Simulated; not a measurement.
# CsH: the effect of screening

The system is CsH.

```
Cs H
1.0
     3.81841    0.00000    0.00000
     0.00000    3.81841    0.00000
     0.00000    0.00000    3.81841
Cs H
1 1
Direct
  0.00000 0.00000 0.00000
  0.50000 0.50000 0.50000
```

The cell comes from a database or a generator and needn't be the stable form of this composition.

Alike in all runs:

- Program: an electronic-structure code
- Task: single point
- Functional: HSE06 form with a typed share of exact exchange
- Potentials or basis: built-in PAW
- Cutoff: 420 eV (not typed: the program's choice for these potentials)
- k mesh: 4 × 4 × 4
- Occupations: fermi-dirac, width 0.05 eV
- Spin: no spin polarisation
- Screening (1/Å): 0.6
- Share of exact exchange: 0.25

One run gave: gap on the mesh 3.23 eV. Which screening did it use?
A. 0.3
B. 0.2
C. 0.15
D. 0.4
E. 0.1

D.

```csv
screening,gap on the mesh (eV)
0.1,3.93
0.15,3.77
0.2,3.63
0.3,3.40
0.4,3.23
0.6,2.99
```

Caveats: spin-orbit coupling is left out, which moves the levels of the heavy elements.

A k mesh can miss the band edges.

Timing: 6 timed runs behind this (inputs of 2 atoms) took 17 to 18 s of wall time each (median 17 s), on 2 threads of Intel Xeon Platinum 8259CL (Skylake/Cascade Lake). The hosts were shared with other jobs. The program was a development build.
